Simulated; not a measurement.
## GaAs: relaxation of the atoms with PBEsol+D3(BJ)+ATM

Crystal: GaAs.

```xyz
4
Lattice="3.9936 0.0000 0.0000 -1.9968 3.4586 0.0000 0.0000 0.0000 6.5861" Properties=species:S:1:pos:R:3 pbc="T T T"
As    1.9856    1.1433    5.7602
As    0.0154    2.3188    2.4585
Ga    1.9861    1.1381    3.3134
Ga   -0.0086    2.3019    6.5631
```

The cell comes from a database or a generator and needn't be the stable form of this composition.

The cell isn't the ideal one: atoms moved at random.

```
Program                 : unnamed code
Task                    : relaxation of the atoms
Functional              : PBEsol
Dispersion              : D3(BJ)+ATM
Potentials or basis     : all-electron LAPW, scalar-relativistic
Basis error allowed     : 0.001 eV/atom
k mesh                  : 6 × 6 × 3
Occupations             : gaussian, width 0.15 eV
Spin                    : collinear spin, ferromagnetic start
Starting moments        : [0.5, 0.5, 0.0, 0.0] μB
Search for lower states : off
Crystal symmetry        : detect False
Basis xc grid           : 2
```

| Item | Value |
| --- | --- |
| Energy gained by relaxing | 3.0 meV/atom |
| Ionic steps | 3 |
| Pressure after relaxing | -2.1 GPa |
| Net moment | 0.00 μB per cell |
| Absolute moment | 0.00 μB per cell |

Stress tensor (GPa, compression positive):
```
-2.10  0.00  0.00
 0.00 -2.10  0.00
 0.00  0.00 -2.24
```

Step by step:
| step | energy change (eV) | largest force (eV/Å) |
| --- | --- | --- |
| 1 | 0.0000 | 0.3814 |
| 2 | -0.0115 | 0.0714 |
| 3 | -0.0118 | 0.0009 |

Final structure:
```xyz
4
Lattice="3.9936 0.0000 0.0000 -1.9968 3.4586 0.0000 0.0000 0.0000 6.5861" Properties=species:S:1:pos:R:3 pbc="T T T"
As    1.9929    1.1497    5.7550
As   -0.0037    2.3014    2.4621
Ga    1.9932    1.1485    3.2926
Ga   -0.0039    2.3026    6.5856
```

Run time: 6.7 min on 2 threads of Arm Neoverse V1, with other jobs on the host, peak memory 1.1 GiB.

Caveat: the starting moments weren't kept.
